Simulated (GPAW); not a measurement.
Input of a GPAW 26.7.0 run:

Contents of run.py:

```python
from ase.filters import FrechetCellFilter
from ase.io import read, write
from ase.optimize import BFGS
from ase.units import GPa
from gpaw import GPAW, PW, setup_paths

setup_paths.insert(0, '.')

atoms = read('TiS.xyz')

calc = GPAW(mode=PW(600),
            xc='PBEsol',
            kpts={'size': (9, 9, 8), 'gamma': True},
            occupations={'name': 'fermi-dirac', 'width': 0.05},
            nbands=19,
            convergence={'density': 1e-05, 'forces': 0.0001},
            maxiter=150,
            txt='gpaw.txt')
atoms.calc = calc
opt = BFGS(FrechetCellFilter(atoms, scalar_pressure=10 * GPa), trajectory='relax.traj', logfile='-')
done = opt.run(fmax=0.02, steps=60)
calc.write('gs.gpw')
write('result.traj', atoms)
print('Converged:', done)
print('Cell:', atoms.cell.cellpar().round(4))
print('Volume:', round(atoms.get_volume(), 4))
print(atoms.get_scaled_positions().round(5))
```

Contents of TiS.xyz:

```xyz
2
Lattice="3.2671707815 0.0000000000 0.0000000000 -1.6335853908 2.8294528953 0.0000000000 0.0000000000 0.0000000000 3.2170621100" Properties=species:S:1:pos:R:3 pbc="T T T"
Ti     1.6335853909      0.9431509650      0.0000000000
S      0.0000000000      0.0000000000      1.6085310550
```

Potentials or basis: PAW data sets generated in the run's folder for this functional, pw.

Launch:

```sh
$ gpaw-setup -f PBEsol S Ti
$ OMP_NUM_THREADS=1 python run.py
```

Q: Estimate the relaxed volume.

A: 13.55 Å³/atom.

Q: Estimate the relaxed cell.

A: a = 3.153 Å, b = 3.153 Å, c = 3.147 Å, α = 90.00°, β = 90.00°, γ = 120.00°.

The path:
```tsv
step	energy change (eV)	largest force (eV/Å)	pressure (GPa)	volume (Å³)
1	0.0000	0.0000	-5.39	29.74
2	-0.0146	0.0000	-0.89	28.84
3	0.0491	0.0000	11.29	26.97
4	0.0367	0.0000	9.94	27.14
5	0.0342	0.0000	9.65	27.17
6	0.0348	0.0000	9.60	27.15
7	0.0375	0.0000	9.87	27.10
```

Caveat: the real-space grid changes only in steps as the cell moves.

The PBEsol cell relaxation behind this (2 atoms in its input) took 95 s (wall time) on one thread of Arm Neoverse V2. The host was shared with other jobs, which can slow a run.
